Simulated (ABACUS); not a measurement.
Crystal: NbH2.

```
CELL_PARAMETERS angstrom
0.00000 2.28150 2.28150
2.28150 0.00000 2.28150
2.28150 2.28150 0.00000
ATOMIC_POSITIONS crystal
Nb 0.00000 0.00000 0.00000
H 0.75000 0.75000 0.75000
H 0.25000 0.25000 0.25000
```

* Program: ABACUS 3.10.1
* Task: single point
* Functional: PBE
* Potentials or basis: PseudoDojo NC SR 0.4.1 PBE standard
* Cutoff: 1116 eV
* Density cutoff: 4463 eV
* Basis: plane waves
* k mesh: 10 × 10 × 10
* Occupations: fermi-dirac, width 0.05 eV
* Spin: no spin polarisation

On this cell: pressure -0.4 GPa; largest force zero by symmetry; band gap on the k mesh none (metal or under the smearing width).

The same run follows on a disturbed copy (atoms moved at random, drawn with an rms of 0.05 Å):

```
Nb H
1.0
     0.00000    2.28150    2.28150
     2.28150    0.00000    2.28150
     2.28150    2.28150    0.00000
Nb H
1 2
Direct
  0.01677 0.99267 0.00338
  0.75739 0.73984 0.74949
  0.24465 0.25261 0.24535
```

Question: What changes?

Answer: The energy (extrapolated to zero smearing) moves by +5.2 meV/atom; pressure -0.2 GPa; largest force 0.456 eV/Å; band gap on the k mesh none (metal or under the smearing width).

Forces on the atoms (eV/Å):
```
Nb  -0.063 -0.396 -0.217
H    0.067  0.081  0.108
H   -0.004  0.315  0.110
```

Stress tensor (GPa, compression positive):
```
-0.06  0.01  1.29
 0.01 -0.31 -0.44
 1.29 -0.44 -0.12
```

Cost: of two timed runs behind this (PBE single point; inputs of 3 atoms), the shorter took 8.3 s of wall time and the longer 51 s, on 4 MPI ranks of Intel Xeon Platinum 8259CL (Skylake/Cascade Lake). Launch command: `OMP_NUM_THREADS=1 mpirun -np 4 abacus > log`. The hosts were shared, so the times are rough.
